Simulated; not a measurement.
Structures of ZnGeP2: which is lowest?

Plane-wave DFT with scalar-relativistic PAW potentials, cutoff 420 eV, Γ-centred meshes chosen by cell and gap, Gaussian smearing with energies taken to zero width. Every cell was relaxed (cell and atoms) in a run of its own, within the symmetry of its start. Functional: PBE.

Relaxed structures (starts from databases or built by putting these elements on another compound's sites):
A. I-42d, 8 atoms in the computed cell, a = 5.500 Å, c = 10.844 Å; sites (symmetry × multiplicity) Zn -4.. × 4, Ge -4.. × 4, P .2. × 8; start: database
B. P-4m2, 4 atoms in the computed cell, a = 3.849 Å, c = 5.527 Å; sites (symmetry × multiplicity) Zn -4m2 × 1, Ge -4m2 × 1, P 2mm. × 2; start: database

Question: Rank them by energy. Could pressure change the order?

Answer:
| structure | group | E − E(lowest) (meV/atom) | V (Å³/atom) | gap on mesh (eV) |
| --- | --- | --- | --- | --- |
| A | I-42d | 0.0 | 20.50 | 1.14 |
| B | P-4m2 | 26.5 | 20.47 | 0.10 |

A is lowest, 27 meV/atom under B. The two lowest differ in volume by under 3 %, too little for a first-order estimate of what pressure does to that pair (other pairs aren't weighed here); with rigid cells even 3 % in favour of the higher one would need about 7 GPa. Other structures may lie lower than all of these, and vibrations aren't counted.

Timing: of two timed runs behind this (PBE cell relaxation; inputs of 4 to 8 atoms), the shorter took 23 s of wall time and the longer 40 s, on 2 to 4 threads of Arm Neoverse V2 (where recorded). Launch command of the longer: `dft run input.yaml --threads 4 --pin off --max-ram 9216MiB --backend cpu --events-out ev --progress --plain --runs-dir out`. Some hosts were shared, and the program was a development build.
